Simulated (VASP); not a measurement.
Write the native input for VASP 6.6.1 that does the following.

- Task: single point
- Functional: PBE
- Potentials or basis: VASP PAW PBE potentials, release 64 (Hf_pv, Si)
- Cutoff: 520 eV
- k mesh: 9 × 5 × 7
- Occupations: gaussian, width 0.1 eV
- Spin: no spin polarisation
- Dipole correction: no
- Further INCAR settings: ALGO = Fast; EDIFF = 1e-06; NBANDS = 38

The structure of HfSi lies in POSCAR:

```
HfSi
1.0
    3.8679403880      0.0000000000      0.0000000000
    0.0000000000      6.6994692726      0.0000000000
    0.0000000000      0.0000000000      5.2644227151
Hf Si
4 4
Direct
    0.2500000000      0.3259867437      0.3719223089
    0.7500000000      0.6740132563      0.6280776911
    0.7500000000      0.1740132563      0.8719223089
    0.2500000000      0.8259867437      0.1280776911
    0.2500000000      0.4567999112      0.8607561203
    0.7500000000      0.5432000888      0.1392438797
    0.7500000000      0.0432000888      0.3607561203
    0.2500000000      0.9567999112      0.6392438797
```

The cell comes from a database or a generator and needn't be the stable form of this composition.

The cell isn't the ideal one: band edges of the strained film's bulk.

The input as run:

INCAR

```
  ALGO = Fast
  EDIFF = 1E-6
  ENCUT = 520
  GGA = PE
  ISIF = 2
  ISMEAR = 0
  LASPH = T
  LCHARG = T
  LELF = T
  LREAL = F
  LVHAR = T
  LWAVE = F
  NBANDS = 38
  NELM = 100
  PREC = Accurate
  SIGMA = 0.1
```

KPOINTS

```
k-points
0
Gamma
  9 5 7
```

Potentials or basis: VASP PAW PBE potentials, release 64 (Hf_pv, Si).

Command:

```sh
$ cat potpaw_PBE.64/Hf_pv/POTCAR potpaw_PBE.64/Si/POTCAR > POTCAR
$ mpirun -np 1 vasp_std > vasp.out
```

It gave:

```json
{
 "Pressure": "0.9 GPa",
 "Largest force": "0.009 eV/Å",
 "Band gap on the k mesh": "none (metal or under the smearing width)"
}
```

Run time: 3.4 min on 1 thread of Intel(R) Xeon(R) 6975P-C (Granite Rapids), with other jobs on the host, peak memory 0.39 GiB.
